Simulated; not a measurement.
Crystal: Ta2N.

```
CELL_PARAMETERS angstrom
3.11286 0.00000 0.00000
-1.55643 2.69582 0.00000
0.00000 0.00000 4.86984
ATOMIC_POSITIONS crystal
Ta 0.33333 0.66667 0.25471
Ta 0.66667 0.33333 0.74529
N 0.00000 0.00000 0.00000
```

The cell comes from a database or a generator and needn't be the stable form of this composition.

Base run:

```yaml
Program: an electronic-structure code
Functional: LDA
Potentials_or_basis: all-electron LAPW, scalar-relativistic
Cutoff: 337 eV (chosen from the basis error)
Basis_error_allowed: 0.002 eV/atom
k_mesh: 10 × 10 × 6
Occupations: fermi-dirac, width 0.05 eV
Spin: no spin polarisation
```

Its results: pressure -14.5 GPa; largest force 0.446 eV/Å.

The run is repeated on the same cell with these changes: functional from LDA to r2SCAN. What comes out?

Pressure -5.2 GPa; largest force 0.105 eV/Å.

Wall-clock times with 3 atoms in the input: LDA band structure, 43 s; r2SCAN band structure, 47 s. They ran on 2 threads of Arm Neoverse V1. Each time covers all that its run computed. The hosts were shared, and the program was a development build.
